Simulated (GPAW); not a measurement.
# Ta2Se (P4/nmm) in GPAW: a series of runs

Runs on Ta2Se. Level: PBEsol. Tasks: band structure.

Everything below comes from runs of GPAW 26.7.0. Logs are shortened: lines on timing, memory, paths and dates and some standing lists are left out, and cuts for length are marked. The log counts tension as positive stress, the text compression.

### Step 1. The structure

It takes space group P4/nmm (No. 129, tetragonal). The conventional cell has a = 3.375 Å, b = 3.375 Å, c = 9.832 Å, α = 90.00°, β = 90.00°, γ = 90.00°. Ta (site symmetry 4mm) is surrounded by 9 Ta at 2.83 to 3.17 Å and 1 Se at 2.84 Å. Ta (site symmetry 4mm) is surrounded by 4 Se at 2.67 Å and 4 Ta at 2.90 Å. Se (site symmetry 4mm) is surrounded by 5 Ta at 2.67 to 2.84 Å.

### Step 2. Band structure, PBEsol

Input file run.py:

```python
from ase import Atoms
from ase.dft.bandgap import bandgap
from ase.io import write
from ase.units import GPa
from gpaw import GPAW, PW, setup_paths

setup_paths.insert(0, '.')

atoms = Atoms(['Ta', 'Ta', 'Ta', 'Ta', 'Se', 'Se'],
              cell=[[3.375, 0.0, 0.0],
                    [0.0, 3.375, 0.0],
                    [0.0, 0.0, 9.832]],
              scaled_positions=[[0.0, 0.5, 0.9224],
                                [0.5, 0.0, 0.0776],
                                [0.0, 0.5, 0.2447],
                                [0.5, 0.0, 0.7553],
                                [0.0, 0.5, 0.6335],
                                [0.5, 0.0, 0.3665]],
              pbc=True)

calc = GPAW(mode=PW(600),
            xc='PBEsol',
            kpts={'size': (8, 8, 3), 'gamma': True},
            occupations={'name': 'fermi-dirac', 'width': 0.05},
            nbands=56,
            convergence={'density': 1e-05, 'energy': 1e-05},
            maxiter=150,
            txt='gpaw.txt')
atoms.calc = calc
energy = atoms.get_potential_energy()
forces = atoms.get_forces()
stress = atoms.get_stress()
calc.write('gs.gpw')
write('result.traj', atoms)
print(f'Energy: {energy:.6f} eV')
print('Forces (eV/A):')
print(forces.round(4))
print('Stress (GPa):', (stress / GPa).round(3))
print('Fermi level:', round(calc.get_fermi_level(), 4), 'eV')
print(f'Gap: {bandgap(calc)[0]:.4f} eV, direct: {bandgap(calc, direct=True)[0]:.4f} eV')

path = atoms.cell.bandpath('GXMGZRAZ,XR,MA', npoints=80, eps=1e-4)
bs_calc = calc.fixed_density(kpts=path, symmetry='off', nbands=82,
                             convergence={'bands': 'CBM+6.0', 'eigenstates': 1e-6}, txt='bands.txt')
bs = bs_calc.band_structure()
bs.write('bs.json')
print(f'Gap on the path: {bandgap(bs_calc)[0]:.4f} eV')
```

Potentials or basis: PAW data sets generated in the run's folder for this functional, pw.

Run with:

```console
$ gpaw-setup -f PBEsol Se Ta
$ OMP_NUM_THREADS=1 python run.py
```

gpaw.txt:

```text
__  _  _
 | _ |_)|_||  |
 |__||  | ||/\| - 26.7.0

Input parameters:
  mode=PW(ecut=600.0),
  convergence={'density': 1e-05, 'energy': 1e-05},
  kpts=MonkhorstPack(size=(8, 8, 3), gamma=True),
  maxiter=150,
  nbands=56,
  occupations=Occupations(name='fermi-dirac', width=0.05),
  xc=XC(name='PBEsol')

Diagonalizing LCAO Hamiltonian
Converting LCAO to pw mode
   .-------.
  /|       |
 *Ta       |
 | |       |
 | |       |
 |Se Ta    |
 | |       |
 | |       |
 | |       |
 | |       |
 |Ta Se    |
 | |       |
 | .-------.
 |/  Ta   /
 *-------*

Atoms  # Å, Bohr magnetons
|   | symbol |        x |        y |        z |    initial magnetic moments |
|---|--------|----------|----------|----------|-----------------------------|
| 0 |     Ta | 0.000000 | 1.687500 | 9.069037 | ( 0.0000,  0.0000,  0.0000) |
| 1 |     Ta | 1.687500 | 0.000000 | 0.762963 | ( 0.0000,  0.0000,  0.0000) |
| 2 |     Ta | 0.000000 | 1.687500 | 2.405890 | ( 0.0000,  0.0000,  0.0000) |
| 3 |     Ta | 1.687500 | 0.000000 | 7.426110 | ( 0.0000,  0.0000,  0.0000) |
| 4 |     Se | 0.000000 | 1.687500 | 6.228572 | ( 0.0000,  0.0000,  0.0000) |
| 5 |     Se | 1.687500 | 0.000000 | 3.603428 | ( 0.0000,  0.0000,  0.0000) |

Unit cell  # Å
| periodic |        x |        y |        z |  lengths |    angles |
|----------|----------|----------|----------|----------|-----------|
|      yes | 3.375000 | 0.000000 | 0.000000 | 3.375000 | 90.000000 |
|      yes | 0.000000 | 3.375000 | 0.000000 | 3.375000 | 90.000000 |
|      yes | 0.000000 | 0.000000 | 9.832000 | 9.832000 | 90.000000 |

Number of symmetries: 8
Symmetry operations  # r_c * U_cc + t_c -> r_c
|   | kind |            matrix            |
|---|------|------------------------------|
| 0 |  E   |  1, 0, 0,  0, 1, 0,  0, 0, 1 |
| 1 |  σ   |  1, 0, 0,  0,-1, 0,  0, 0, 1 |
| 2 |  C2  |  0, 1, 0,  1, 0, 0,  0, 0,-1 |
| 3 |  S4  |  0, 1, 0, -1, 0, 0,  0, 0,-1 |
| 4 |  S4  |  0,-1, 0,  1, 0, 0,  0, 0,-1 |
| 5 |  C2  |  0,-1, 0, -1, 0, 0,  0, 0,-1 |
| 6 |  σ   | -1, 0, 0,  0, 1, 0,  0, 0, 1 |
| 7 |  C2  | -1, 0, 0,  0,-1, 0,  0, 0, 1 |

BZ-sampling:
  Number of BZ points: 192
  Number of IBZ points: 30

  Monkhorst-Pack size: [8, 8, 3]
  Monkhorst-Pack shift: [0.0625, 0.0625, 0.0]

K-points  # in reciprocal-cell coordinates
|     |                                coordinates |     weight |
|-----|--------------------------------------------|------------|
|   0 | (  0.00000000,   0.00000000,   0.00000000) | 0.00520833 |
|   1 | (  0.00000000,   0.00000000,   0.33333333) | 0.01041667 |
|   2 | (  0.12500000,   0.00000000,   0.00000000) | 0.02083333 |
|   3 | (  0.12500000,   0.00000000,   0.33333333) | 0.04166667 |
|   4 | (  0.12500000,   0.12500000,   0.00000000) | 0.02083333 |
|   5 | (  0.12500000,   0.12500000,   0.33333333) | 0.04166667 |
|   6 | (  0.25000000,   0.00000000,   0.00000000) | 0.02083333 |
|   7 | (  0.25000000,   0.00000000,   0.33333333) | 0.04166667 |
|   8 | (  0.25000000,   0.12500000,   0.00000000) | 0.04166667 |
|   9 | (  0.25000000,   0.12500000,   0.33333333) | 0.08333333 |
| ... |                                            |            |
|  29 | (  0.50000000,   0.50000000,   0.33333333) | 0.01041667 |

Plane wave coefficients: 3772
Cutoff: 600.0 eV

Spin-components: 1 (collinear spins)
Bands:           56
Projectors:      34
Spin-degeneracy: 2
Datatype:        complex128

Parallelization:
  kpt:    1
  domain: 1
  band:   1

Density:
  Valence electrons: 64.0
  Components: 1
  Grid points: [20 20 56]
  Charge: 0.0  # |e|

Potential:
  Grid points: [20 20 56]

species:
  Ta:
    name:    Tantalum
    Z:       73.0
    valence: 13
    core:    60
    charge:  0.0  # [|e|]
    compensation charges:
      type: gauss
      rc: 0.42  # [Å]
      lmax: 2
    cutoffs:
      filter: 2.36  # [Å]
      core: 3.45  # [Å]
    projectors
    | kind |    occ | energy [eV] | rcut [Å] |
    |------|--------|-------------|----------|
    |   5s |  2.000 |     -72.818 |    1.365 |
    |   6s |  2.000 |      -5.457 |    1.365 |
    |   5p |  6.000 |     -39.444 |    1.349 |
    |   6p |  0.000 |      -1.369 |    1.349 |
    |   5d |  3.000 |      -3.632 |    1.307 |
    |    d |        |      23.579 |    1.307 |

    Using partial waves for Ta as LCAO basis

  Se:
    name:    Selenium
    Z:       34.0
    valence: 6
    core:    28
    charge:  0.0  # [|e|]
    compensation charges:
      type: gauss
      rc: 0.27  # [Å]
      lmax: 2
    cutoffs:
      filter: 1.77  # [Å]
      core: 2.67  # [Å]
    projectors
    | kind |    occ | energy [eV] | rcut [Å] |
    |------|--------|-------------|----------|
    |   4s |  2.000 |     -17.281 |    0.847 |
    |   4p |  4.000 |      -6.511 |    1.005 |
    |    s |        |       9.930 |    0.847 |
    |    p |        |      20.700 |    1.005 |
    |    d |        |       0.000 |    0.847 |

    Using partial waves for Se as LCAO basis

Reference energy: -1828301.224446  # eV

eigensolver:
  PPCG
  Converge bands: occupied
  niter=2

density mixing:
  MSR1-Mixer
  Pratt-step length: 0.05
  Maximum mixing coefficient: 0.75
  Old densities: 10
  SVD Regularization: 0.005
  Good broyden scale: 1.0
  Trust region scale: 1.0
  Backstep threshold: 4.0
  History deletion threshold: 6.0
  Fourier metric: weight=20.0, sigma=0.015

occupation numbers:
  Fermi-Dirac:
    width: 0.0500  # eV

poisson solver:
  ecut: 4800.0  # eV

xc functional:
  name: PBEsol with 2 nearest neighbor stencil

convergence criteria:
- Maximum integral of absolute [dens]ity change: 1e-05 electrons / valence electron
- Maximum [total energy] change in last 3 cyles: 1e-05 eV / valence electron
- Maximum integral of absolute [eigenst]ate change: 4e-08 eV^2 / valence electron
maximum number of iterations: 150

SCF iterations
|iter     | |      energy | eigst |  dens |
|---------|-|-------------|-------|-------|
|iter:   1| |  -55.934626 | +0.18 |       |
|iter:   2| |  -54.031865 | -1.78 | -1.12 |
|iter:   3| |  -53.255219 | -1.70 | -1.26 |
|iter:   4| |  -53.048329 | -1.97 | -1.42 |
|iter:   5| |  -52.963471 | -2.07 | -1.66 |
|iter:   6| |  -52.971763 | -3.37 | -2.18 |
|iter:   7| |  -52.969317 | -3.94 | -2.41 |
|iter:   8| |  -52.969109 | -4.74 | -2.97 |
|iter:   9| |  -52.969120c| -6.06 | -3.64 |
|iter:  10| |  -52.969120c| -7.10 | -4.26 |
|iter:  11| |  -52.969120c| -7.79c| -4.64 |
|iter:  12| |  -52.969120c| -8.41c| -5.35c|

Converged in 12 steps
Energy contributions relative to reference atoms: (reference = -1828301.224446)

Energy contributions:
  Kinetic:          37.362447
  Coulomb:         -38.578601
  Zero:             -1.092306
  External:          0.000000
  Xc:              -50.647233
  Entropy:          -0.026851
  Spinorbit:         0.000000
  ----------------------------
  Free energy:     -52.982545
  Extrapolated:    -52.969120

dipole moment: (-36.670613, -36.670613, 0.000046)  # |e|*Ang

Fermi level: 11.238
Eigenvalues  # (at kpt = [0.000, 0.000, 0.000])
| band index |      eig [eV] | occ [0-2] |
|------------|---------------|-----------|
|          0 |       -56.985 |     2.000 |
|        ... |               |           |
|         22 |         7.252 |     2.000 |
|         23 |         7.992 |     2.000 |
|         24 |         8.085 |     2.000 |
|         25 |         8.085 |     2.000 |
|         26 |         8.638 |     2.000 |
|         27 |         8.638 |     2.000 |
|         28 |         9.975 |     2.000 |
|         29 |        11.096 |     1.889 |
|         30 |        11.396 |     0.081 |
|         31 |        11.396 |     0.081 |
|         32 |        11.613 |     0.001 |
|         33 |        11.613 |     0.001 |
|         34 |        11.900 |     0.000 |
|         35 |        12.469 |     0.000 |
|         36 |        12.852 |     0.000 |
|         37 |        13.282 |     0.000 |
|        ... |               |           |
|         55 |        23.738 |     0.000 |

No gap
No difference between direct/indirect transitions

Forces  # eV/Ang
|        x |       y |        z |
|----------|---------|----------|
| -0.00000 | 0.00000 |  0.13486 |  # Ta   0
|  0.00000 | 0.00000 | -0.13486 |  # Ta   1
|  0.00000 | 0.00000 | -0.16299 |  # Ta   2
|  0.00000 | 0.00000 |  0.16299 |  # Ta   3
|  0.00000 | 0.00000 |  0.10145 |  # Se   4
|  0.00000 | 0.00000 | -0.10145 |  # Se   5

Stress tensor  # eV/Ang^3
|        x |        y |        z |
|----------|----------|----------|
| 0.017192 | 0.000000 | 0.000000 |
| 0.000000 | 0.017192 | 0.000000 |
| 0.000000 | 0.000000 | 0.015176 |

# Writing to gs.gpw (mode='')
```

Wall time 6.1 min (1 thread of Arm Neoverse V1, shared host); peak memory 0.83 GiB.

What came out:

* Free energy: -52.9825 eV
* Pressure: -2.6 GPa
* Largest force: 0.163 eV/Å
* Band gap along the path: none (metal or under the smearing width)

Forces in eV/Å, atoms in the order of the input:
```
Ta   0.000  0.000  0.135
Ta   0.000  0.000 -0.135
Ta   0.000  0.000 -0.163
Ta   0.000  0.000  0.163
Se   0.000  0.000  0.101
Se   0.000  0.000 -0.101
```

Levels at the corners of the path, in eV from the Fermi level:
| point | band 29 | band 30 | band 31 | band 32 | band 33 | band 34 | band 35 | band 36 |
| --- | --- | --- | --- | --- | --- | --- | --- | --- |
| Γ | -1.26 | -0.14 | 0.16 | 0.16 | 0.38 | 0.38 | 0.66 | 1.23 |
| X | -1.39 | -1.39 | -1.20 | -1.20 | 0.55 | 0.55 | 1.23 | 1.23 |
| M | -1.91 | -1.91 | -0.40 | -0.40 | 1.27 | 1.27 | 2.73 | 2.73 |
| Γ | -1.26 | -0.14 | 0.16 | 0.16 | 0.38 | 0.38 | 0.66 | 1.23 |
| Z | -1.22 | -0.14 | 0.16 | 0.16 | 0.36 | 0.36 | 0.66 | 0.87 |
| R | -1.43 | -1.43 | -1.03 | -1.03 | 0.74 | 0.74 | 1.47 | 1.47 |
| A | -1.90 | -1.90 | -0.37 | -0.37 | 0.72 | 0.72 | 2.80 | 2.80 |
| Z | -1.22 | -0.14 | 0.16 | 0.16 | 0.36 | 0.36 | 0.66 | 0.87 |
| X | -1.39 | -1.39 | -1.20 | -1.20 | 0.55 | 0.55 | 1.23 | 1.23 |
| R | -1.43 | -1.43 | -1.03 | -1.03 | 0.74 | 0.74 | 1.47 | 1.47 |
| M | -1.91 | -1.91 | -0.40 | -0.40 | 1.27 | 1.27 | 2.73 | 2.73 |
| A | -1.90 | -1.90 | -0.37 | -0.37 | 0.72 | 0.72 | 2.80 | 2.80 |

Caveat: spin-orbit coupling is left out, which moves the levels of the heavy elements.

### Step 3. Band structure, PBEsol, spin-orbit coupling, no magnetisation

run.py: that of step 2 with these lines changed.

```diff
@@ -1 +1,2 @@
+import numpy as np
 from ase import Atoms
@@ -5,2 +6,3 @@
 from gpaw import GPAW, PW, setup_paths
+from gpaw.spinorbit import soc_eigenstates
 
@@ -47 +49,7 @@
 print(f'Gap on the path: {bandgap(bs_calc)[0]:.4f} eV')
+
+soc = soc_eigenstates(bs_calc, theta=0, phi=0)
+np.savetxt('soc_bands.dat', soc.eigenvalues(), fmt='%.4f')
+mesh = soc_eigenstates('gs.gpw', theta=0, phi=0)
+np.savetxt('soc_mesh.dat', mesh.eigenvalues(), fmt='%.4f')
+print('Fermi level with spin-orbit coupling:', round(mesh.fermi_level, 4), 'eV')
```

Potentials or basis: PAW data sets generated in the run's folder for this functional, pw.

Run with:

```console
$ gpaw-setup -f PBEsol Se Ta
$ OMP_NUM_THREADS=1 python run.py
```

It took 6.1 min on 1 thread of Arm Neoverse V1, shared host; peak memory 1 GiB.

The run converged. Its results:

```yaml
Free_energy: -52.9825 eV
Pressure: -2.6 GPa
Largest_force: 0.163 eV/Å
Band_gap_along_the_path: none (metal or under the smearing width)
```

Forces in eV/Å, atoms in the order of the input:
```
Ta   0.000  0.000  0.135
Ta   0.000  0.000 -0.135
Ta   0.000  0.000 -0.163
Ta   0.000  0.000  0.163
Se   0.000  0.000  0.101
Se   0.000  0.000 -0.101
```

Stress tensor (GPa, compression positive):
```
-2.75  0.00  0.00
 0.00 -2.75  0.00
 0.00  0.00 -2.43
```

Levels at the corners of the path, in eV from the Fermi level:
```
point  band 61  band 62  band 63  band 64  band 65  band 66  band 67  band 68
    Γ     0.01     0.01     0.14     0.14     0.42     0.42     0.58     0.58
    X    -1.11    -1.11    -1.11    -1.11     0.58     0.58     0.58     0.58
    M    -0.27    -0.27    -0.27    -0.27     1.33     1.33     1.33     1.33
    Γ     0.01     0.01     0.14     0.14     0.42     0.42     0.58     0.58
    Z     0.01     0.01     0.12     0.12     0.41     0.41     0.56     0.56
    R    -0.96    -0.96    -0.96    -0.96     0.77     0.77     0.77     0.77
    A    -0.24    -0.24    -0.24    -0.24     0.78     0.78     0.78     0.78
    Z     0.01     0.01     0.12     0.12     0.41     0.41     0.56     0.56
    X    -1.11    -1.11    -1.11    -1.11     0.58     0.58     0.58     0.58
    R    -0.96    -0.96    -0.96    -0.96     0.77     0.77     0.77     0.77
    M    -0.27    -0.27    -0.27    -0.27     1.33     1.33     1.33     1.33
    A    -0.24    -0.24    -0.24    -0.24     0.78     0.78     0.78     0.78
```

Caveat: spin-orbit coupling was added after a scalar SCF, so levels and gaps hold it while energy, forces, pressure and moments don't; this program's spin-orbit splittings come out too wide for heavy elements.
